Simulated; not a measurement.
# Electric field gradients in BaReH₉

The cell is a computed structure from the Materials Project (it need not be an observed phase), atoms as given.

```xyz
22
Lattice="2.6037 -4.7036 0.0000 2.6037 4.7036 0.0000 0.0000 0.0000 9.3657" Properties=species:S:1:pos:R:3 pbc="T T T"
Ba    0.0000    0.0000    4.6828
Ba    0.0000    0.0000    0.0000
Re    2.6037    1.7315    7.0243
Re    2.6037   -1.7315    2.3414
H     2.6037    1.0408    5.4820
H     2.6037   -1.0408    3.8837
H     2.6037    1.0408    8.5665
H     2.6037   -1.0408    0.7991
H     3.8704    2.3518    7.9756
H     3.8704   -2.3518    1.3901
H     3.8704    2.3518    6.0729
H     3.8704   -2.3518    3.2928
H     1.3371   -2.3518    1.3901
H     1.3371    2.3518    7.9756
H     1.3371   -2.3518    3.2928
H     1.3371    2.3518    6.0729
H     3.7163    0.4239    7.0243
H     3.7163   -0.4239    2.3414
H     1.4912   -0.4239    2.3414
H     1.4912    0.4239    7.0243
H     2.6037    3.4093    7.0243
H     2.6037   -3.4093    2.3414
```

Sites (sets of like atoms) are named by element and the number of their first atom in this list.

All values are calculated (DFT, r2SCAN, plane waves and PAW, scalar-relativistic, 500 eV cutoff, Γ-centred 6×6×3 k-points, Fermi–Dirac smearing 0.02 eV), not measured.

V_zz is the principal component of the electric field gradient with the largest magnitude, η = (V_xx − V_yy)/V_zz and C_Q = eQV_zz/h. Directions are in the Cartesian axes of the cell vectors above, for the atom listed; none is given where the gradient is under 0.02 or η is above 0.95.

```tsv
site	first atom	first shell	V_zz (10²¹ V/m²)	η	direction of V_zz (x, y, z)
Ba	1	18 H at 2.68–3.04 Å	-5.32	0.28	0.00 -0.27 0.96
Re	3	9 H at 1.68–1.72 Å	-2.54	0.97	–
H5	5	1 Re at 1.69 Å; also 2 Ba at 2.92 Å	1.21	0.16	0.00 0.44 0.90
H9	9	1 Re at 1.70 Å; also 2 Ba at 3.01–3.04 Å	1.14	0.14	0.73 0.36 0.58
H17	17	1 Re at 1.72 Å; also 2 Ba at 2.81 Å	1.13	0.17	-0.69 0.73 0.00
H21	21	1 Re at 1.68 Å; also 2 Ba at 2.68 Å	1.31	0.19	0.00 1.00 0.00
```

At H5, H9, H17 and H21 V_zz points along its bond to Re (within 3°) in each case.

The largest force is 0.3 eV/Å, so the atoms aren't at the calculated equilibrium and relaxing them would move these values. Spin–orbit coupling is left out, which by the program's warning shifts gradients at and beside heavy atoms such as Re by some per cent, and by up to a factor of two. Where η is near 1 the sign of V_zz means little.

Run time: the run behind this (22 atoms in its input) took 1.7 min (wall time) on one thread of Arm Neoverse N1. Command: `dft run input.yaml --threads 1 --pin off --max-ram 2560MiB --backend cpu --events-out ev --progress --plain --runs-dir out`. The host was shared, so the time is rough. The program was a development build.
